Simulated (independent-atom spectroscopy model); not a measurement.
Sr₃InRhO₆: X-ray fluorescence

Material: Sr₃InRhO₆, density 6.036 g/cm³ (from a DFT-relaxed cell). Simulated primary fluorescence of a thick homogeneous sample (Sherman equation, xraylib cascade cross sections); no secondary enhancement or detector response. Only a fixed set of main lines is modelled (Kα, Kβ; from Sc Lℓ, Lη, Lα, Lβ1-4,6,15, Lγ1-3; from Gd Mα and Mβ, which are rough), and Siegbahn partners within 80 eV are merged at their weighted mean. Lines under 1 keV or 0.3 % are left out.

Conditions: 22.163 keV photons, incidence 30°, take-off 60° from the surface.

```tsv
energy (keV)	assignment	relative intensity	depth (μm)
14.142	Sr Kα1,2	100.0	19
15.832	Sr Kβ1,3	17.6	21
16.085	Sr Kβ2	2.3	21
```

The depth is the 1/e sampling depth of each line in this geometry.

No peak is listed for In, Rh, O: its lines are not excited, lie outside the range or fall under the cut.
